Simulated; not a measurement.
**How far is PAW off for FeAs2?**

```
CELL_PARAMETERS angstrom
5.30010 0.00000 0.00000
0.00000 5.98380 0.00000
0.00000 0.00000 2.88210
ATOMIC_POSITIONS crystal
Fe 0.00000 0.00000 0.00000
Fe 0.50000 0.50000 0.50000
As 0.17600 0.36250 0.00000
As 0.82400 0.63750 0.00000
As 0.67600 0.13750 0.50000
As 0.32400 0.86250 0.50000
```

Atom numbers follow the list: Fe1, Fe2, As3, As4, As5, As6.

The cell is COD entry 9012340, as deposited and not checked against the literature; nothing was relaxed.

Levels of theory: DFT, PBE, PAW with the program's default frozen-core files, scalar-relativistic; DFT, PBE, all-electron PAW with datasets made for the crystal, scalar-relativistic; DFT, PBE, all-electron LAPW, scalar-relativistic.

For PAW: a Γ-centred 6×5×11 k mesh, Fermi–Dirac smearing of 0.03 eV, cutoff 420 eV, spin-polarised from start moments Fe1 3, Fe2 3 μB (the moments died away, and the run ended non-magnetic). The crystal-made all-electron datasets (AE datasets) take a cutoff of 340 eV at this cell. LAPW targets a basis error of 1 meV/atom. The runs share mesh, smearing and spin set-up. Plane-wave (PAW) pressures include the program's estimate of the Pulay term.

Stress and pressure are positive in compression.

Levels count from the top of the valence band.

| quantity | PAW | AE datasets | LAPW |
| --- | --- | --- | --- |
| pressure (GPa) | 0.35 | 0.35 | 0.35 |
| stress xx (GPa) | 0.25 | 0.24 | 0.24 |
| stress yy (GPa) | 0.65 | 0.65 | 0.65 |
| stress zz (GPa) | 0.14 | 0.16 | 0.17 |
| force on As3, x (eV/Å) | 0.248 | 0.250 | 0.250 |
| band gap (eV) | 0.291 | 0.299 | 0.299 |
| highest filled level at Γ (eV) | -0.091 | -0.090 | -0.090 |
| lowest empty level at Γ (eV) | 1.666 | 1.663 | 1.663 |
| highest filled level at Z (eV) | -0.319 | -0.319 | -0.319 |
| lowest empty level at Z (eV) | 0.602 | 0.612 | 0.612 |

PAW's pressure differs from the LAPW value by about 0.01 GPa or less. Datasets made for the crystal and LAPW share parts of one code, so their agreement isn't an independent check.

Time and hardware: 3 timed runs behind this (inputs of 6 atoms) needed 72 s to 6.1 min of wall time each, on 2 threads (processor not recorded). The program was a development build.
